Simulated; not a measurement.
Zn₂InGaO₅: field gradients at two levels of theory

Cell: a Materials Project structure (computed, not necessarily an observed phase).

```
Zn In Ga O
1.0
     3.34611    0.00000    0.00000
    -1.67306    2.89782    0.00000
     0.00000    0.00000   22.74547
Zn In Ga O
4 2 2 10
Direct
  0.33333 0.66667 0.63543
  0.33333 0.66667 0.86457
  0.66667 0.33333 0.13543
  0.66667 0.33333 0.36457
  0.00000 0.00000 0.50000
  0.00000 0.00000 0.00000
  0.00000 0.00000 0.75000
  0.00000 0.00000 0.25000
  0.33333 0.66667 0.54814
  0.00000 0.00000 0.66220
  0.33333 0.66667 0.75000
  0.00000 0.00000 0.83780
  0.33333 0.66667 0.95186
  0.66667 0.33333 0.04814
  0.00000 0.00000 0.16220
  0.66667 0.33333 0.25000
  0.00000 0.00000 0.33780
  0.66667 0.33333 0.45186
```

Sites (sets of like atoms) are named by element and the number of their first atom in this list.

First run. Method: Kohn–Sham DFT, PBE, plane waves and PAW, scalar-relativistic, 420 eV cutoff, Γ-centred 7×7×1 k-points, Fermi–Dirac smearing 0.02 eV.

| site | atom | V_zz (10²¹ V/m²) | η |
| --- | --- | --- | --- |
| Zn | 1 | -0.62 | 0.00 |
| In | 5 | 7.08 | 0.00 |
| Ga | 7 | -4.81 | 0.00 |
| O9 | 9 | 1.10 | 0.00 |
| O10 | 10 | 1.36 | 0.00 |
| O11 | 11 | -10.44 | 0.00 |

Second run. The same atoms and settings, except that spin–orbit coupling is included (fully relativistic PAW files).

Task: Given the first result, estimate the second.

Result: 

```json
{"site": "Zn", "atom": "1", "V_zz": "-0.62", "η": "0.00", "change of V_zz": "0.00"}
{"site": "In", "atom": "5", "V_zz": "7.04", "η": "0.00", "change of V_zz": "-0.04"}
{"site": "Ga", "atom": "7", "V_zz": "-4.80", "η": "0.00", "change of V_zz": "+0.01"}
{"site": "O9", "atom": "9", "V_zz": "1.10", "η": "0.00", "change of V_zz": "0.00"}
{"site": "O10", "atom": "10", "V_zz": "1.36", "η": "0.00", "change of V_zz": "0.00"}
{"site": "O11", "atom": "11", "V_zz": "-10.44", "η": "0.00", "change of V_zz": "0.00"}
```

The largest change of V_zz is on In, from 7.08 to 7.04. In per cent, |V_zz| changes by 0 on Zn, -1 on In, 0 on Ga, 0 on O (all sites that start above 0.5).

Of two timed runs behind this (inputs of 18 atoms), the shorter needed 18 s of wall time and the longer 3.3 min, on one thread of Arm Neoverse V2. Launch command: `dft run input.yaml --threads 1 --pin off --max-ram 2560MiB --backend cpu --events-out ev --progress --plain --runs-dir out`. The hosts were shared, and the program was a development build.
